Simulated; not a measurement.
**Vacancy on the Si site of ThOsSi3**

Level of theory: DFT, PBEsol, scalar-relativistic, no spin polarisation; plane waves to 420 eV with PAW datasets, Γ-centred 4×4×4 mesh, 0.05 eV Gaussian smearing. The datasets are the program's generated set soft_2.

The chain of runs began from a structure of the Materials Project database, expanded in volume; all values here are this work's own. Such entries can be computed or ordered models and not known phases.

One Si atom is removed from a 2×1×2 supercell (20 sites) at the volume of the relaxed crystal; the cell stays neutral and its atoms are relaxed. The perfect supercell:

```yaml
crystal:
  lattice:
    - [-4.21286, 4.21286, 9.88465]
    - [2.10643, -2.10643, 4.94232]
    - [4.21286, 4.21286, -9.88465]
  atoms:
    - { symbol: Os, position: [0.32683, 0.65367, 0.50000] }
    - { symbol: Si, position: [0.20825, 0.41650, 0.50000] }
    - { symbol: Si, position: [0.13180, 0.76360, 0.25000] }
    - { symbol: Si, position: [0.38180, 0.26360, 0.25000] }
    - { symbol: Th, position: [0.49832, 0.99664, 0.50000] }
    - { symbol: Os, position: [0.32683, 0.65367, 0.00000] }
    - { symbol: Si, position: [0.20825, 0.41650, 0.00000] }
    - { symbol: Si, position: [0.13180, 0.76360, 0.75000] }
    - { symbol: Si, position: [0.38180, 0.26360, 0.75000] }
    - { symbol: Th, position: [0.49832, 0.99664, 0.00000] }
    - { symbol: Os, position: [0.82683, 0.65367, 0.50000] }
    - { symbol: Si, position: [0.70825, 0.41650, 0.50000] }
    - { symbol: Si, position: [0.63180, 0.76360, 0.25000] }
    - { symbol: Si, position: [0.88180, 0.26360, 0.25000] }
    - { symbol: Th, position: [0.99832, 0.99664, 0.50000] }
    - { symbol: Os, position: [0.82683, 0.65367, 0.00000] }
    - { symbol: Si, position: [0.70825, 0.41650, 0.00000] }
    - { symbol: Si, position: [0.63180, 0.76360, 0.75000] }
    - { symbol: Si, position: [0.88180, 0.26360, 0.75000] }
    - { symbol: Th, position: [0.99832, 0.99664, 0.00000] }
```

Question: What does it cost to form the vacancy, with the atom put into elemental Si in its standard state?

Answer: 2.87 eV. So small a cell and so coarse a mesh can leave errors of tenths of an eV, and no corrections are included. The vacancy's nearest images are 5.8 Å away.

The relaxed cell with the vacancy (pressure -2.5 GPa against -0.1 GPa without it; gap zero (metallic) against zero (metallic)):

```
CELL_PARAMETERS angstrom
-4.21286 4.21286 9.88465
2.10643 -2.10643 4.94232
4.21286 4.21286 -9.88465
ATOMIC_POSITIONS crystal
Os 0.32707 0.64550 0.49521
Si 0.20920 0.41515 0.49906
Si 0.13332 0.75533 0.24689
Th 0.49730 0.01103 0.50336
Os 0.32607 0.64648 0.00169
Si 0.20591 0.41411 0.00195
Si 0.13467 0.77243 0.76037
Si 0.38335 0.25667 0.75266
Th 0.49518 0.98812 0.99131
Os 0.82678 0.65324 0.49953
Si 0.70767 0.41733 0.50024
Si 0.62960 0.78076 0.25616
Si 0.87965 0.26435 0.24852
Th 0.00330 0.99906 0.50319
Os 0.82648 0.65783 0.99984
Si 0.70892 0.41806 0.99972
Si 0.63035 0.75167 0.74033
Si 0.87855 0.26431 0.74704
Th 0.00287 0.00098 0.00294
```

Question: Atom 11 (Si) hops into the vacancy (2.59 Å between the ideal sites). What barrier does a climbing-image nudged elastic band with 5 inner images give?

Answer: 0.72 eV, with the band's forces under the loose tolerance of 0.08 eV/Å after 7 iterations. Energies along the band (eV): 0.00, 0.16, 0.53, 0.72, 0.37, -0.23, -0.55.

Question: With an assumed attempt frequency of 10¹³ s⁻¹, how often would the atom hop at 300 K and at 1000 K?

Answer: Rate = ν exp(−E/k_BT): at 300 K, exp(−0.72/0.0259) gives about 9 × 10⁰ s⁻¹, at 1000 K, exp(−0.72/0.0862) gives about 2 × 10⁹ s⁻¹. An error of 0.1 eV in the barrier changes the rate at 300 K by a factor of about 50. The two ends differ by 0.55 eV, so the way back has a barrier of 1.26 eV.

Cost of the band: 18 min on 8 threads of Arm Neoverse V2, on a shared host, peak memory 6 GiB.

These numbers lack spin–orbit coupling. The k-mesh is coarse, so small energy differences aren't converged.
